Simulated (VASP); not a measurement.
**TiO: band structure with r2SCAN**

The system is TiO.

```xyz
2
Lattice="3.0310 0.0000 0.0000 -1.5155 2.6249 0.0000 0.0000 0.0000 3.2377" Properties=species:S:1:pos:R:3 pbc="T T T"
Ti    1.5155    0.8750    0.0000
O     0.0000    0.0000    1.6188
```

- Program: VASP 6.6.1
- Task: band structure
- Functional: r2SCAN
- Potentials or basis: VASP PAW PBE potentials, release 64 (Ti, O)
- Cutoff: 500 eV
- k mesh: 10 × 10 × 8
- Occupations: gaussian, width 0.05 eV
- Spin: no spin polarisation
- Further INCAR settings: ALGO = Normal; EDIFF = 1e-07

```yaml
Pressure: -40.8 GPa
Band_gap_on_the_k_mesh: 0.13 eV, direct
Band_gap_along_the_path: 0.13 eV, direct
```

Stress tensor (GPa, compression positive):
```
-33.47   0.00   0.00
  0.00 -33.47   0.00
  0.00   0.00 -55.58
```

Levels at the corners of the path, in eV from the valence-band top:
| point | band 2 | band 3 | band 4 | band 5 | band 6 | band 7 | band 8 | band 9 |
| --- | --- | --- | --- | --- | --- | --- | --- | --- |
| Γ | -4.48 | -3.87 | -3.87 | -2.34 | 1.06 | 1.06 | 1.09 | 1.67 |
| M | -6.79 | -5.04 | -3.87 | -1.61 | 1.33 | 1.52 | 2.10 | 2.17 |
| M | -6.79 | -5.04 | -3.87 | -1.61 | 1.33 | 1.52 | 2.10 | 2.17 |
| K | -5.94 | -5.52 | -5.02 | -0.07 | 0.56 | 0.74 | 0.96 | 2.79 |
| K | -5.94 | -5.52 | -5.02 | -0.07 | 0.56 | 0.74 | 0.96 | 2.79 |
| Γ | -4.48 | -3.87 | -3.87 | -2.34 | 1.06 | 1.06 | 1.09 | 1.67 |
| Γ | -4.48 | -3.87 | -3.87 | -2.34 | 1.06 | 1.06 | 1.09 | 1.67 |
| A | -7.39 | -3.61 | -3.61 | 0.00 | 0.13 | 0.13 | 1.79 | 1.79 |
| A | -7.39 | -3.61 | -3.61 | 0.00 | 0.13 | 0.13 | 1.79 | 1.79 |
| L | -6.09 | -6.01 | -4.58 | -0.83 | 1.22 | 1.78 | 2.14 | 2.60 |
| L | -6.09 | -6.01 | -4.58 | -0.83 | 1.22 | 1.78 | 2.14 | 2.60 |
| H | -6.13 | -5.95 | -4.94 | -0.38 | 1.32 | 1.59 | 2.25 | 2.66 |
| H | -6.13 | -5.95 | -4.94 | -0.38 | 1.32 | 1.59 | 2.25 | 2.66 |
| A | -7.39 | -3.61 | -3.61 | 0.00 | 0.13 | 0.13 | 1.79 | 1.79 |
| L | -6.09 | -6.01 | -4.58 | -0.83 | 1.22 | 1.78 | 2.14 | 2.60 |
| M | -6.79 | -5.04 | -3.87 | -1.61 | 1.33 | 1.52 | 2.10 | 2.17 |
| K | -5.94 | -5.52 | -5.02 | -0.07 | 0.56 | 0.74 | 0.96 | 2.79 |
| H | -6.13 | -5.95 | -4.94 | -0.38 | 1.32 | 1.59 | 2.25 | 2.66 |

Run time: 86 s on 1 thread of AMD EPYC 9R45 (Zen 5), with other jobs on the host, peak memory 0.13 GiB.

Caveat: the pressure on the cell as given is tens of GPa; the PAW data sets were made with another functional, which shifts forces and pressure a little. r2SCAN opens gaps a little over a GGA but as a rule still falls short of measured ones.
